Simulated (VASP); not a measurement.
Wanted: the native input for a VASP 6.6.1 run.

```
Task                   : Berry-phase polarisation
Functional             : vdW-DF
Potentials or basis    : VASP PAW PBE potentials, release 64 (Ba_sv, O)
Cutoff                 : 520 eV
k mesh                 : 7 × 7 × 4
Occupations            : fermi-dirac, width 0.02 eV
Spin                   : no spin polarisation
Further INCAR settings : ALGO = Normal; EDIFF = 1e-06
```

The structure of BaO lies in POSCAR:

```
BaO
1.0
    4.3611560494      0.0000000000      0.0000000000
   -2.1805780247      3.7768719287      0.0000000000
    0.0000000000      0.0000000000      6.6055760000
Ba O
2 2
Direct
    0.3333333333      0.6666666667      0.9899690000
    0.6666666667      0.3333333333      0.4899690000
    0.3333333333      0.6666666667      0.3850310000
    0.6666666667      0.3333333333      0.8850310000
```

The cell comes from a database or a generator and needn't be the stable form of this composition.

One way to write it, as run:

INCAR

```
AGGAC = 0.0 ; ALGO = Normal
EDIFF = 1E-6 ; ENCUT = 520
GGA = RE ; ISIF = 2
ISMEAR = -1 ; LASPH = T
LCALCPOL = T ; LCHARG = F
LREAL = F ; LUSE_VDW = T
LWAVE = F ; NELM = 80
PREC = Accurate ; SIGMA = 0.02
```

KPOINTS

```
k-points
0
Gamma
  7 7 4
```

Potentials or basis: VASP PAW PBE potentials, release 64 (Ba_sv, O).

Command:

```bash
$ cat potpaw_PBE.64/Ba_sv/POTCAR potpaw_PBE.64/O/POTCAR > POTCAR
$ mpirun -np 1 vasp_std > vasp.out
```

Run time: 2.5 min on 1 thread of AMD EPYC 7R13 Processor (Zen 3) (shared host), peak memory 0.52 GiB.
